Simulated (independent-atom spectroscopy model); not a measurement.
**CrCuO₂: calculated X-ray and electron spectroscopy data**

Density 5.614 g/cm³ (from a cell in the Crystallography Open Database); formula mass 148 g/mol; mass fractions Cr 35.2 %, Cu 43.1 %, O 21.7 %.

**Core-loss edges.** Calculated core-loss signals from Born partial cross sections, each subshell integrated from its own tabulated edge; fine structure, white lines and giant resonances are missing. Listed are K, p, d and f edges from 35 to 3200 eV; where a pair is split by more than 0.35 of the window only the lower edge is given, and overlap of windows is ignored.

Conditions: 300 keV beam, collection semi-angle 20 mrad, window 100 eV.

```
edge (eV)  assignment  relative intensity  cross section (b)
       42     Cr M2,3               100.0              65800
       75     Cu M2,3                40.9              26900
      532         O K                 4.9               1610
      574     Cr L2,3                 7.3               4820
      933     Cu L2,3                 2.6               1680
```

**Photoelectron survey.** Simulated without chemical shifts from Dirac-Slater cross sections, dipole angular factors and TPP-2M paths; analyser transmission is flat. The TPP-2M gap parameter is set to 0, which shortens the paths if the solid is an insulator. Listed are full shells bound by more than 14 eV, with kinetic energy above 150 eV and area above 1 % of the strongest (a doublet is listed only if both partners pass the cuts on binding and kinetic energy, and then whole if its stronger partner passes 1 %); Auger lines and the 2s levels of N, O and F are left out, and shallow levels are bands in real solids.

Conditions: photon energy 1486.7 eV, 90° between source and analyser.

```tsv
binding energy (eV)	assignment	relative intensity
42.2	Cr 3p	14.2
74.1	Cr 3s	7.9
75.1	Cu 3p3/2	19.9
77.3	Cu 3p1/2	10.3
122.5	Cu 3s	12.4
532.0	O 1s	57.3
574.1	Cr 2p3/2	65.7
583.8	Cr 2p1/2	33.7
696.0	Cr 2s	34.1
932.7	Cu 2p3/2	100.0
952.3	Cu 2p1/2	50.2
1096.7	Cu 2s	29.4
```

**X-ray optical constants.** Calculated from Henke scattering factors for independent atoms, n = 1 − δ + iβ; rough below about 100 eV and near edges. The attenuation length counts photoabsorption alone, and no critical angle is given where β exceeds 0.3 δ.

| hν (eV) | δ | β | attenuation length (μm) | critical angle (°) |
| --- | --- | --- | --- | --- |
| 91.84 | 5.318e-02 | 3.894e-02 | 0.0276 | – |
| 242 | 1.158e-02 | 4.257e-03 | 0.0958 | – |
| 607 | 1.933e-03 | 1.120e-03 | 0.145 | – |
| 1000 | 8.800e-04 | 4.566e-04 | 0.216 | – |
| 2293.2 | 2.088e-04 | 2.556e-05 | 1.68 | 1.17 |
| 2984.3 | 1.224e-04 | 9.669e-06 | 3.42 | 0.896 |
| 4510.8 | 5.244e-05 | 2.074e-06 | 10.5 | 0.587 |
| 6930.3 | 2.200e-05 | 1.306e-06 | 10.9 | 0.380 |
| 22162.9 | 2.238e-06 | 3.977e-08 | 112 | 0.121 |

The total electron density is 1.58 per Å³.

**Electron-excited X-ray lines.** Line intensities are computed for a thin foil, without absorption or detector efficiency. Only a fixed set of main lines is modelled (Kα, Kβ; from Sc Lℓ, Lη, Lα, Lβ1-4,6,15, Lγ1-3; from Gd Mα and Mβ, which are rough), and Siegbahn partners within 80 eV are merged at their weighted mean. Lines under 0.5 % are left out.

Conditions: 120 keV beam, spectrum up to 10 keV.

Peaks as energy (keV) (assignment, relative intensity): 0.500 (Cr Lℓ, 8.2), 0.510 (Cr Lη, 2.4), 0.525 (O Kα1,2, 100.0), 0.572 (Cr Lα1,2, 51.6), 0.581 (Cr Lβ1, 16.2), 0.652 (Cr Lβ3,4, 3.6), 0.811 (Cu Lℓ, 6.0), 0.831 (Cu Lη, 1.4), 0.930 (Cu Lα1,2, 96.1), 0.949 (Cu Lβ1, 24.7), 1.023 (Cu Lβ3,4, 4.8), 5.412 (Cr Kα1,2, 93.9), 5.947 (Cr Kβ1,3, 12.1), 8.041 (Cu Kα1,2, 83.2), 8.905 (Cu Kβ1,3, 11.1).
